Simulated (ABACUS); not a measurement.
Crystal: GaNi.

```
CELL_PARAMETERS angstrom
2.88600 0.00000 0.00000
0.00000 2.88600 0.00000
0.00000 0.00000 2.88600
ATOMIC_POSITIONS crystal
Ga 0.00000 0.00000 0.00000
Ni 0.50000 0.50000 0.50000
```

* Program: ABACUS 3.10.1
* Task: single point
* Functional: PBE
* Potentials or basis: PseudoDojo NC SR 0.4.1 PBE standard
* Cutoff: 1333 eV
* Density cutoff: 5333 eV
* Basis: plane waves
* k mesh: 9 × 9 × 9
* Occupations: fermi-dirac, width 0.05 eV
* Spin: collinear spin, ferromagnetic start
* Starting moments: [0.0, 1.0] μB

On this cell: pressure 5.9 GPa; largest force zero by symmetry; net moment 0.00 μB per cell; band gap on the k mesh none (metal or under the smearing width).

The same run follows on a disturbed copy (atoms moved at random, drawn with an rms of 0.05 Å):

```
Ga Ni
1.0
     2.88600    0.00000    0.00000
     0.00000    2.88600    0.00000
     0.00000    0.00000    2.88600
Ga Ni
1 1
Direct
  0.99218 0.00288 0.00047
  0.51517 0.50223 0.50750
```

**Question.** What changes?

**Answer.** The energy (extrapolated to zero smearing) moves by +6.6 meV/atom; pressure 6.2 GPa; largest force 0.379 eV/Å; net moment 0.00 μB per cell; band gap on the k mesh none (metal or under the smearing width).

Forces in eV/Å, atoms in the order of the input:
```
Ga   0.361 -0.011  0.113
Ni  -0.361  0.011 -0.113
```

Stress tensor (GPa, compression positive):
```
 6.03 -0.02  0.23
-0.02  6.34 -0.01
 0.23 -0.01  6.31
```

Cost: of two timed runs behind this (PBE single point; inputs of 2 atoms), the shorter took 14 s of wall time and the longer 3 min, on 4 MPI ranks of AMD EPYC 7B13 (Zen 3). Launch command: `OMP_NUM_THREADS=1 mpirun -np 4 abacus > log`. The hosts were shared with other jobs.
